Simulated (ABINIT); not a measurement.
Input of an ABINIT 10.8.3 (patched build) run:

run.abi

```
pp_dirpath "./"
pseudos "41_Nb_13_1.5_1.7_pbe_n_v1.0.psp8, 06_C_4_1.2_1.2_pbe_n_v1.0.psp8"

acell 3.1601309158 3.1601309158 3.1601309158 Angstrom
rprim
     0.0000000000     0.7071067812     0.7071067812
     0.7071067812     0.0000000000     0.7071067812
     0.7071067812     0.7071067812     0.0000000000
ntypat 2
znucl 41 6
natom 2
typat 1 2
xred
     0.0000000000     0.0000000000     0.0000000000
     0.5000000000     0.5000000000     0.5000000000

ecut 816.341587 eV

kptopt 1
ngkpt 6 6 6
nshiftk 1
shiftk 0.0 0.0 0.0

ixc -428
fockdownsampling 2 2 2
hyb_mixing_sr 0.35

nband 13
occopt 3
tsmear 0.00183747

nstep 60
toldfe 1.0e-7

iomode 3
prtwf 0
prtden 0
prteig 0
prtebands 0
prtvol 2
```

Potentials or basis: SPMS NC PBE v1.0.

Run with:

```console
$ mpirun --bind-to none -np 4 abinit run.abi > log 2>&1
```

Problem. What does it give for the band gap on the k mesh?

Solution. None (metal or under the smearing width).

Caveat: the k mesh is coarse (spacing up to 0.41 Å⁻¹), so the values aren't converged, least of all with exact exchange; exact exchange is summed on a coarse mesh, which widens gaps by tenths of an eV; Libxc's HSE differs a little from that of other programs.

The HSE06 single point behind this (2 atoms in its input) took 9.5 min of wall time on 4 MPI ranks of Arm Neoverse V1. The host was shared with other jobs, which can slow a run.
